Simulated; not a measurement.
**TaRu: how the settings move a single-point run**

Aim: see which settings change the result for TaRu, by how much, and at what cost.

Computed with an electronic-structure code (reference: DFT, r2SCAN, all-electron LAPW, scalar-relativistic, unless a step's input says otherwise).

1 further run of the same task is left out (it didn't finish).

### Step 1. The starting structure

It takes space group Pm-3m (No. 221, cubic). Conventional cell: a = 2.688 Å, b = 2.688 Å, c = 2.688 Å, α = 90.00°, β = 90.00°, γ = 90.00°. Ta (site symmetry m-3m) is surrounded by 8 Ru at 2.33 Å. Around Ru (site symmetry m-3m) lie 8 Ta at 2.33 Å.

Structure file:

```
Ta Ru
1.0
     2.68802    0.00000    0.00000
     0.00000    2.68802    0.00000
     0.00000    0.00000    2.68802
Ta Ru
1 1
Direct
  0.50000 0.50000 0.50000
  0.00000 0.00000 0.00000
```

### Step 2. The reference run

Input file input.yaml:

```yaml
crystal:
  lattice:
    - [2.6880199043, 0.0, 0.0]
    - [0.0, 2.6880199043, 0.0]
    - [0.0, 0.0, 2.6880199043]
  atoms:
    - { symbol: Ta, position: [0.5, 0.5, 0.5] }
    - { symbol: Ru, position: [0.0, 0.0, 0.0] }
kpoints:
  mp_grid: { grid: [11, 11, 11] }
  band_path:
    path:
      - [0.0, 0.0, 0.0]
      - [0.0, 0.5, 0.0]
      - [0.5, 0.5, 0.0]
      - [0.0, 0.0, 0.0]
      - [0.5, 0.5, 0.5]
      - [0.0, 0.5, 0.0]
      - [0.5, 0.5, 0.5]
      - [0.5, 0.5, 0.0]
    npoints: 6
scf:
  occupations: { method: fermi_dirac, width: 0.05 }
hamiltonian:
  xc: r2scan
  pseudopotentials: { kind: all_electron, lapw: { basis_error: 0.001 } }
output:
  forces: true
  stress: true
  eigenvalues: true
  populations: true
```

Started as:

```sh
$ dft run input.yaml --threads 1 --pin off --max-ram 2048MiB --backend cpu --events-out ev --progress --plain --runs-dir out
```

The main lines of its log:

```text
[...]
Basis set: ecut = 402.8905360894792 eV, 365 PW (Γ), exchange–correlation at level 3
[...]
k-points: 56 of 1331
[...]
SCF iter   1: F=—  HF=-547921.092425 eV  |F-HF|=—  |Δ(HF+E_count)|=         —  Δρ=7.94e-2  dr2=1.25e0  dr2_τ=8.96e-1  ethr=1.59e-3  ⟨swp⟩=2.0  Hψ=16821  notcnv=0
preconditioner: auto → Kerker (q_TF=auto, 3.447 Å⁻¹)  [metal: Δε(μ)=0.019 eV  Ē_g=31.545 eV  σ=0.050 eV  W_gap=0.09  n_scr=18 (ndim 8)  ℏωp=52.6 eV  f_vac=0.000  D(μ)=1.67/eV (n_scr^D=18)]
[...]
SCF iter   2: F=—  HF=-547920.657901 eV  |F-HF|=—  |Δ(HF+E_count)|=   4.35e-1  Δρ=2.25e-2  dr2=8.27e-2  dr2_τ=4.41e0  ethr=1.05e-4  ⟨swp⟩=2.0  Hψ=13912  notcnv=0
[...]
SCF iter  10: F=—  HF=-547920.667530 eV  |F-HF|=—  |Δ(HF+E_count)|=   8.50e-9  Δρ=3.94e-6  dr2=3.49e-9  dr2_τ=1.58e-7  ethr=3.92e-11  ⟨swp⟩=2.0  Hψ=7879  notcnv=0
SCF iter  11: F=-547920.667530 eV  HF=-547920.667530 eV  |F-HF|=4.66e-10  |Δ(HF+E_count)|=   2.21e-9  Δρ=1.00e-6  dr2=1.27e-10  dr2_τ=2.77e-9  ethr=1.64e-11 (applied; sched 4.42e-12)  ⟨swp⟩=2.0  Hψ=7879  notcnv=0
[...]
SCF converged after 11 iterations
Free energy (F): -547920.667530 eV
[...]
E sigma→0 (E₀):  -547920.662615 eV
[...]
Fermi energy:    44.155721 eV
[...]
  P = ⅓ Tr σ = 342.2199 GPa (3422.199 kbar)
[...]
```

Run time: 34 s. Hardware: 1 thread of Intel Xeon Platinum 8488C (Sapphire Rapids), shared host; peak memory 0.61 GiB.

### Step 3. Changed: mp_grid.shift [0.5, 0.5, 0.5]

Changes to input.yaml since step 2:

```diff
@@ -9,3 +9,3 @@
 kpoints:
-  mp_grid: { grid: [11, 11, 11] }
+  mp_grid: { grid: [11, 11, 11], shift: [0.5, 0.5, 0.5] }
   band_path:
```

Started as:

```sh
$ dft run input.yaml --threads 1 --pin off --max-ram 2048MiB --backend cpu --events-out ev --progress --plain --runs-dir out
```

What it wrote, shortened:

```text
Ta: projections on atomic orbitals take those of the free atom 1s2 2s2 2p6 3s2 3p6 3d10 4s2 4p6 4d10 4f14 5s2 5p6 5d3 6s2, of charge +0.00 (hamiltonian.pseudopotentials.projection_atoms)
Ru: projections on atomic orbitals take those of the free atom 1s2 2s2 2p6 3s2 3p6 3d10 4s2 4p6 4d7 5s1, of charge +0.00 (hamiltonian.pseudopotentials.projection_atoms)
LAPW: plane waves up to 10.283 Å⁻¹, error target 1.0e-3 eV per atom; small_component_spin mean_spin; Ru in spheres of 1.114 Å, 34 of its electrons in bands, Dirac shells []; Ta in spheres of 1.214 Å, 45 of its electrons in bands, Dirac shells []
[...]
Pseudopotentials: kind: all_electron
Pseudopotential: Ta, LAPW, valence charge 45, Koelling and Harmon's equation, gaussian nucleus
Pseudopotential: Ru, LAPW, valence charge 34, Koelling and Harmon's equation, gaussian nucleus
Functional definition: r2SCAN
[...]
Crystal: 2 atoms, lattice volume = 19.422 Å³
Basis set: ecut = 402.8905360894792 eV, 365 PW (Γ), exchange–correlation at level 3
Bands: 48, of which v1, the nominal top of the filled ones, is band 40 counted from 1 (39 counted from 0)
Symmetry: 48 space group operations
Space group: Pm-3m (ITA 221), of the structure as read, at distance tolerance 2.7e-5 Å
k-points: 56 of 1331
[...]
SCF iter   1: F=—  HF=-547921.109560 eV  |F-HF|=—  |Δ(HF+E_count)|=         —  Δρ=8.24e-2  dr2=1.35e0  dr2_τ=9.79e-1  ethr=1.71e-3  ⟨swp⟩=2.0  Hψ=16869  notcnv=0
[...]
the basis was enlarged: its passes take 3.6 MiB over the memory plan, 1 of 1 planned eigensolver slots
[...]
SCF iter  10: F=-547920.655537 eV  HF=-547920.655537 eV  |F-HF|=1.00e-8  |Δ(HF+E_count)|=   1.16e-8  Δρ=5.51e-6  dr2=7.22e-9  dr2_τ=1.72e-8  ethr=2.79e-11  ⟨swp⟩=3.0  Hψ=8219  notcnv=0
[...]
NSCF: frozen V_eff on 43 k-points
SCF converged after 10 iterations
Free energy (F): -547920.655537 eV
[...]
E sigma→0 (E₀):  -547920.649660 eV
Entropy (-TS):   -0.011755 eV (-5.877 meV/atom)
Fermi energy:    44.181780 eV
[...]
--- Forces (eV/Å), atoms counted from 1 ---
  atom   1  Ta    -0.00000000     0.00000000    -0.00000000
  atom   2  Ru    -0.00000000    -0.00000000     0.00000000
[...]
--- Stress (GPa, compression-positive) ---
      344.875432       0.000000       0.000000
        0.000000     344.875432       0.000000
        0.000000       0.000000     344.875432
  P = ⅓ Tr σ = 344.8754 GPa (3448.754 kbar)
--- Band table (eV; the first three rows and the last of 56) ---
[...]
--- Löwdin populations: 2 sites ---
  site symbol       q [e]
     0     Ta     72.9898
     1     Ru     43.8941
  spilling = 0.000993 (of n_electrons = 117.000000)
```

It took 33 s on 1 thread of Intel Xeon Platinum 8488C (Sapphire Rapids), shared host; peak memory 0.62 GiB.

Changing the k-point mesh moves the energy by +6.0 meV/atom, and the pressure goes from 342.2 to 344.9 GPa. The energy is not variational in the mesh, so the sign tells nothing.

### Step 4. Variant: mixing.algorithm anderson, mixing.beta 0.1, scf.algorithm density_mixing, dispersion d4

Changes to input.yaml since step 2:

```diff
@@ -23,2 +23,4 @@
   occupations: { method: fermi_dirac, width: 0.05 }
+  mixing: { algorithm: anderson, beta: 0.1 }
+  algorithm: density_mixing
 hamiltonian:
@@ -26,2 +28,3 @@
   pseudopotentials: { kind: all_electron, lapw: { basis_error: 0.001 } }
+  dispersion: d4
 output:
```

Started as:

```sh
$ dft run input.yaml --threads 1 --pin off --max-ram 2048MiB --backend cpu --events-out ev --progress --plain --runs-dir out
```

What it wrote, shortened:

```text
Ta: projections on atomic orbitals take those of the free atom 1s2 2s2 2p6 3s2 3p6 3d10 4s2 4p6 4d10 4f14 5s2 5p6 5d3 6s2, of charge +0.00 (hamiltonian.pseudopotentials.projection_atoms)
Ru: projections on atomic orbitals take those of the free atom 1s2 2s2 2p6 3s2 3p6 3d10 4s2 4p6 4d7 5s1, of charge +0.00 (hamiltonian.pseudopotentials.projection_atoms)
LAPW: plane waves up to 10.283 Å⁻¹, error target 1.0e-3 eV per atom; small_component_spin mean_spin; Ru in spheres of 1.114 Å, 34 of its electrons in bands, Dirac shells []; Ta in spheres of 1.214 Å, 45 of its electrons in bands, Dirac shells []
[...]
[... 4 set-up lines as earlier in the session ...]
[...]
NSCF: frozen V_eff on 43 k-points
SCF converged after 13 iterations
Stability not checked: this state was not tested for a lower state beside it, because the mixer in use, unlike msr1, does not test its closes by its own steps (another_mixer; see scf.mixing.algorithm and scf.lower_state_search)
Free energy (F): -547921.068591 eV
[...]
E sigma→0 (E₀):  -547921.063675 eV
Entropy (-TS):   -0.009832 eV (-4.916 meV/atom)
Fermi energy:    44.155656 eV
[...]
--- Forces (eV/Å), atoms counted from 1 ---
  atom   1  Ta    -0.00000000     0.00000000     0.00000000
  atom   2  Ru    -0.00000000    -0.00000000    -0.00000000
[...]
--- Stress (GPa, compression-positive) ---
      339.556076       0.000000       0.000000
        0.000000     339.556076       0.000000
        0.000000       0.000000     339.556076
  P = ⅓ Tr σ = 339.5561 GPa (3395.561 kbar)
--- Band table (eV; the first three rows and the last of 56) ---
[...]
--- Löwdin populations: 2 sites ---
  site symbol       q [e]
     0     Ta     72.9878
     1     Ru     43.8972
  spilling = 0.000983 (of n_electrons = 117.000000)
```

Wall time 36 s (1 thread of Intel Xeon Platinum 8488C (Sapphire Rapids), shared host); peak memory 0.62 GiB.

The energy moves by -200.5 meV/atom, nearly all of it the dispersion term itself (-200.5 meV/atom); that offset belongs to the model and is no gain or loss of stability; the pressure goes from 342.2 to 339.6 GPa.

### Step 5. Comparison

| run | ending | energy change | pressure (GPa) | gap (eV) | force (eV/Å) | cycles | time |
| --- | --- | --- | --- | --- | --- | --- | --- |
| reference | converged | 0 | 342.2 | 0.00 | 0.00 | 11 | 34 s |
| 1: mp_grid.shift [0.5, 0.5, 0.5] | converged | +6.0 meV/atom | 344.9 | 0.00 | 0.00 | 10 | 33 s |
| 2: mixing.algorithm anderson, mixing.beta 0.1, scf.algorithm density_mixing, dispersion d4 | converged | -200.5 meV/atom (offset of the dispersion model) | 339.6 | 0.00 | 0.00 | 13 | 36 s |

Residual by cycle in the longest SCF loop of each run; runs are numbered as in the table. The quantity is the density residual dr2, in eV.

| cycle | reference | run 1 | run 2 |
| --- | --- | --- | --- |
| 1 | 1.25 | 1.35 | 1.25 |
| 2 | 0.0827 | 0.103 | 0.752 |
| 3 | 0.0527 | 0.0499 | 0.154 |
| 4 | 0.00576 | 0.00609 | 0.0512 |
| 5 | 0.0021 | 0.00254 | 0.0307 |
| 6 | 8.8e-4 | 7.6e-4 | 0.00748 |
| 8 | 3.4e-7 | 5.2e-7 | 2.3e-4 |
| 9 | 3.1e-8 | 2.2e-8 | 1.5e-4 |
| 10 | 3.5e-9 | 7.2e-9 | 1.5e-5 |
| 11 | 1.3e-10 | - | 3.9e-5 |
| 12 | - | - | 1.1e-6 |
| 13 | - | - | 1.2e-8 |

**Reading.** «mp_grid.shift [0.5, 0.5, 0.5]» moves the energy by +6.0 meV/atom. The pressure spans 339.6 to 344.9 GPa over the reference and the converged variants. The structure is not at rest: the sound run finds 342 GPa, so these are no properties of the relaxed crystal. 
